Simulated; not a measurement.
**Bands of LuTe**

```xyz
2
Lattice="0.0000 2.9805 2.9805 2.9805 0.0000 2.9805 2.9805 2.9805 0.0000" Properties=species:S:1:pos:R:3 pbc="T T T"
Lu    0.0000    0.0000    0.0000
Te    2.9805    2.9805    2.9805
```

Atoms are numbered in the order listed.

The cell is COD entry 1538178, as deposited and not checked against the literature; nothing was relaxed.

Computed with DFT, PBE, all-electron LAPW, Dirac equation with spin-orbit coupling.

The runs use a Γ-centred 12×12×12 k mesh, Fermi–Dirac smearing of 0.03 eV, basis error target 1 meV/atom, no spin polarisation.

Points in fractions of the reciprocal vectors of this cell: Γ (0, 0, 0), X (0.5, 0, 0.5), U (0.625, 0.25, 0.625), K (0.375, 0.375, 0.75), L (0.5, 0.5, 0.5), W (0.5, 0.25, 0.75). The path joins them by straight lines in the order Γ–X–U–K–Γ–L–W–X; legs that retrace an earlier one aren't tabulated. Energies are in eV from the Fermi level.

**Question.** Metal or insulator at this level of theory?

**Answer.** No gap opens: metallic or semimetallic.

**Question.** Tabulate bands 58 to 63, counted from the lowest band of the run, along the path.

**Answer.** 
```json
{"k (1/Å)": "0.00", "point": "Γ", "band 58": "-1.87", "band 59": "-0.34", "band 60": "-0.34", "band 61": "-0.34", "band 62": "-0.34", "band 63": "-0.17"}
{"k (1/Å)": "0.21", "point": "", "band 58": "-2.27", "band 59": "-0.55", "band 60": "-0.55", "band 61": "0.25", "band 62": "0.25", "band 63": "0.42"}
{"k (1/Å)": "0.42", "point": "", "band 58": "-2.78", "band 59": "-1.10", "band 60": "-1.10", "band 61": "0.77", "band 62": "0.77", "band 63": "1.14"}
{"k (1/Å)": "0.63", "point": "", "band 58": "-3.10", "band 59": "-1.63", "band 60": "-1.63", "band 61": "1.09", "band 62": "1.09", "band 63": "1.36"}
{"k (1/Å)": "0.84", "point": "", "band 58": "-3.24", "band 59": "-1.99", "band 60": "-1.99", "band 61": "0.70", "band 62": "0.70", "band 63": "1.39"}
{"k (1/Å)": "1.05", "point": "X", "band 58": "-3.27", "band 59": "-2.12", "band 60": "-2.12", "band 61": "0.16", "band 62": "0.16", "band 63": "1.51"}
{"k (1/Å)": "1.13", "point": "", "band 58": "-3.38", "band 59": "-1.99", "band 60": "-1.99", "band 61": "0.26", "band 62": "0.26", "band 63": "1.57"}
{"k (1/Å)": "1.20", "point": "", "band 58": "-3.57", "band 59": "-1.71", "band 60": "-1.71", "band 61": "0.54", "band 62": "0.54", "band 63": "1.74"}
{"k (1/Å)": "1.28", "point": "", "band 58": "-3.74", "band 59": "-1.40", "band 60": "-1.40", "band 61": "0.93", "band 62": "0.93", "band 63": "2.02"}
{"k (1/Å)": "1.35", "point": "", "band 58": "-3.89", "band 59": "-1.07", "band 60": "-1.07", "band 61": "1.33", "band 62": "1.33", "band 63": "2.37"}
{"k (1/Å)": "1.43", "point": "U", "band 58": "-4.03", "band 59": "-0.70", "band 60": "-0.70", "band 61": "1.66", "band 62": "1.66", "band 63": "2.37"}
{"k (1/Å)": "1.56", "point": "", "band 58": "-4.21", "band 59": "-0.30", "band 60": "-0.30", "band 61": "1.59", "band 62": "1.59", "band 63": "2.05"}
{"k (1/Å)": "1.68", "point": "", "band 58": "-4.47", "band 59": "0.31", "band 60": "0.31", "band 61": "1.15", "band 62": "1.15", "band 63": "1.79"}
{"k (1/Å)": "1.81", "point": "", "band 58": "-4.47", "band 59": "0.31", "band 60": "0.31", "band 61": "1.15", "band 62": "1.15", "band 63": "1.79"}
{"k (1/Å)": "1.94", "point": "", "band 58": "-4.21", "band 59": "-0.30", "band 60": "-0.30", "band 61": "1.59", "band 62": "1.59", "band 63": "2.05"}
{"k (1/Å)": "2.07", "point": "K", "band 58": "-4.03", "band 59": "-0.70", "band 60": "-0.70", "band 61": "1.66", "band 62": "1.66", "band 63": "2.37"}
{"k (1/Å)": "2.30", "point": "", "band 58": "-4.27", "band 59": "0.64", "band 60": "0.64", "band 61": "1.62", "band 62": "1.62", "band 63": "1.92"}
{"k (1/Å)": "2.52", "point": "", "band 58": "-4.10", "band 59": "0.86", "band 60": "0.86", "band 61": "1.34", "band 62": "1.34", "band 63": "1.45"}
{"k (1/Å)": "2.74", "point": "", "band 58": "-3.39", "band 59": "0.25", "band 60": "0.25", "band 61": "0.65", "band 62": "0.65", "band 63": "0.99"}
{"k (1/Å)": "2.97", "point": "", "band 58": "-2.47", "band 59": "-0.16", "band 60": "-0.16", "band 61": "0.02", "band 62": "0.02", "band 63": "0.22"}
{"k (1/Å)": "3.19", "point": "Γ", "band 58": "-1.87", "band 59": "-0.34", "band 60": "-0.34", "band 61": "-0.34", "band 62": "-0.34", "band 63": "-0.17"}
{"k (1/Å)": "3.37", "point": "", "band 58": "-2.34", "band 59": "-0.18", "band 60": "-0.18", "band 61": "-0.11", "band 62": "-0.11", "band 63": "0.02"}
{"k (1/Å)": "3.56", "point": "", "band 58": "-3.08", "band 59": "0.01", "band 60": "0.01", "band 61": "0.34", "band 62": "0.34", "band 63": "0.37"}
{"k (1/Å)": "3.74", "point": "", "band 58": "-3.69", "band 59": "0.28", "band 60": "0.28", "band 61": "0.96", "band 62": "0.96", "band 63": "0.96"}
{"k (1/Å)": "3.92", "point": "", "band 58": "-4.09", "band 59": "0.80", "band 60": "0.80", "band 61": "1.67", "band 62": "1.67", "band 63": "1.67"}
{"k (1/Å)": "4.10", "point": "L", "band 58": "-4.22", "band 59": "1.43", "band 60": "1.43", "band 61": "1.83", "band 62": "1.83", "band 63": "2.07"}
{"k (1/Å)": "4.25", "point": "", "band 58": "-4.25", "band 59": "1.30", "band 60": "1.30", "band 61": "1.64", "band 62": "1.64", "band 63": "2.12"}
{"k (1/Å)": "4.40", "point": "", "band 58": "-4.29", "band 59": "1.07", "band 60": "1.07", "band 61": "1.17", "band 62": "1.17", "band 63": "2.22"}
{"k (1/Å)": "4.55", "point": "", "band 58": "-4.36", "band 59": "0.62", "band 60": "0.62", "band 61": "1.03", "band 62": "1.03", "band 63": "2.19"}
{"k (1/Å)": "4.70", "point": "", "band 58": "-4.60", "band 59": "0.53", "band 60": "0.53", "band 61": "0.95", "band 62": "0.95", "band 63": "1.59"}
{"k (1/Å)": "4.85", "point": "W", "band 58": "-4.90", "band 59": "0.73", "band 60": "0.73", "band 61": "1.00", "band 62": "1.00", "band 63": "1.00"}
{"k (1/Å)": "4.95", "point": "", "band 58": "-4.73", "band 59": "0.14", "band 60": "0.14", "band 61": "0.87", "band 62": "0.87", "band 63": "1.65"}
{"k (1/Å)": "5.06", "point": "", "band 58": "-4.38", "band 59": "-0.61", "band 60": "-0.61", "band 61": "0.79", "band 62": "0.79", "band 63": "2.24"}
{"k (1/Å)": "5.16", "point": "", "band 58": "-3.94", "band 59": "-1.29", "band 60": "-1.29", "band 61": "0.62", "band 62": "0.62", "band 63": "2.08"}
{"k (1/Å)": "5.27", "point": "", "band 58": "-3.50", "band 59": "-1.86", "band 60": "-1.86", "band 61": "0.34", "band 62": "0.34", "band 63": "1.64"}
{"k (1/Å)": "5.38", "point": "X", "band 58": "-3.27", "band 59": "-2.12", "band 60": "-2.12", "band 61": "0.16", "band 62": "0.16", "band 63": "1.51"}
```

Timing: the run behind this (2 atoms in its input) needed 4.5 min of wall time on one thread (processor not recorded). The command was `dft run input.yaml --threads 1 --pin off --max-ram 2048MiB --backend cpu --events-out ev --progress --plain --runs-dir out`. The program was a development build.
